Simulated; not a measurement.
YTl across functionals

```xyz
2
Lattice="3.7510 0.0000 0.0000 0.0000 3.7510 0.0000 0.0000 0.0000 3.7510" Properties=species:S:1:pos:R:3 pbc="T T T"
Y     1.8755    1.8755    1.8755
Tl    0.0000    0.0000    0.0000
```

Atoms are numbered in the order listed.

The conventional cell has a = 3.751 Å, b = 3.751 Å, c = 3.751 Å, α = 90.00°, β = 90.00°, γ = 90.00°. Y (atom 1) has 8 Tl at 3.25 Å as nearest neighbours. Tl (atom 2) has 8 Y at 3.25 Å as nearest neighbours.

The cell is COD entry 1527195, as deposited and not checked against the literature; nothing was relaxed.

Spin–orbit coupling is left out, though it moves levels of the heavy atoms by tenths of an eV or more.

One fixed cell is solved with several functionals by all-electron LAPW, scalar-relativistically. A positive pressure means that the functional wants a larger cell.

The runs use a Γ-centred 11×11×11 k mesh, Fermi–Dirac smearing of 0.08 eV, basis error target 0.25 meV/atom, no spin polarisation.

```csv
setting,P (GPa),"lowest level at Γ above −25 eV, from the valence-band top or, without a gap, the Fermi level (eV)"
PBE,2.41,-22.98
LDA,-2.99,-22.88
PBEsol,-0.78,-22.89
r²SCAN,1.47,-24.03
```

Cost: 4 timed runs behind this (inputs of 2 atoms) took 28 to 37 s of wall time each, on one thread of Arm Neoverse V2 (where recorded). Launch command of the longest: `dft run input.yaml --threads 1 --pin off --max-ram 2048MiB --backend cpu --events-out ev --progress --plain --runs-dir out`. Some hosts were shared, so the times are rough. The program was a development build.
